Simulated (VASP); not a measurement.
Cs2TiF6:

```xyz
9
Lattice="6.2130 0.0000 0.0000 -3.1065 5.3806 0.0000 0.0000 0.0000 5.0040" Properties=species:S:1:pos:R:3 pbc="T T T"
Cs    0.0000    3.5871    3.4668
Cs    3.1065    1.7935    1.5372
Ti    0.0000    0.0000    0.0000
F     3.1065    3.8310    3.9617
F     1.3420    0.7748    3.9617
F     4.8710    0.7748    3.9617
F     1.7645    4.6058    1.0423
F     0.0000    1.5496    1.0423
F    -1.7645    4.6058    1.0423
```

```yaml
Program: VASP 6.6.1
Task: single point
Functional: PBE
Potentials_or_basis: VASP PAW PBE potentials, release 64 (Cs_sv, Ti_sv, F)
Cutoff: 520 eV
k_mesh: 5 × 5 × 6
Occupations: fermi-dirac, width 0.05 eV
Spin: no spin polarisation
```

On this cell: pressure 3.5 GPa; largest force 0.674 eV/Å; band gap on the k mesh 5.13 eV, direct.

The same run follows on a disturbed copy (atoms moved at random, drawn with an rms of 0.05 Å):

```
Cs Ti F
1.0
     6.21300    0.00000    0.00000
    -3.10650    5.38062    0.00000
     0.00000    0.00000    5.00400
Cs Ti F
2 1 6
Direct
  0.33238 0.66087 0.68339
  0.66255 0.32447 0.31143
  0.00517 0.99959 0.00422
  0.86174 0.71332 0.78961
  0.28219 0.14353 0.78782
  0.85617 0.15414 0.78157
  0.70893 0.85306 0.21286
  0.14993 0.28816 0.21008
  0.13848 0.85157 0.21205
```

Question: What does the disturbed cell give?

Answer: The energy moves by +5.1 meV/atom; pressure 2.5 GPa; largest force 1.671 eV/Å; band gap on the k mesh 4.80 eV, indirect (least direct gap 4.81 eV).

Forces in eV/Å, atoms in the order of the input:
```
Cs   0.037  0.053  0.117
Cs   0.082  0.072 -0.073
Ti  -1.579 -0.005 -0.546
F   -0.091 -0.319 -0.223
F    0.706  0.313 -0.437
F    0.310 -0.308  0.443
F   -0.087  0.022 -0.063
F   -0.045  0.443  0.320
F    0.668 -0.271  0.462
```

Stress tensor (GPa, compression positive):
```
 2.60  0.36 -0.44
 0.36  2.55  0.50
-0.44  0.50  2.38
```

Caveats: spin-orbit coupling is left out, which moves the levels of the heavy elements; an odd mesh through Γ misses points on the zone boundary, where band edges often lie.

Time and hardware: of two timed runs behind this (PBE single point; inputs of 9 atoms), the shorter took 3.2 min of wall time and the longer 9.6 min, on one MPI rank of Intel Xeon Platinum 8259CL (Skylake/Cascade Lake). Launch command: `mpirun -np 1 vasp_std > vasp.out`. The hosts were shared with other jobs.
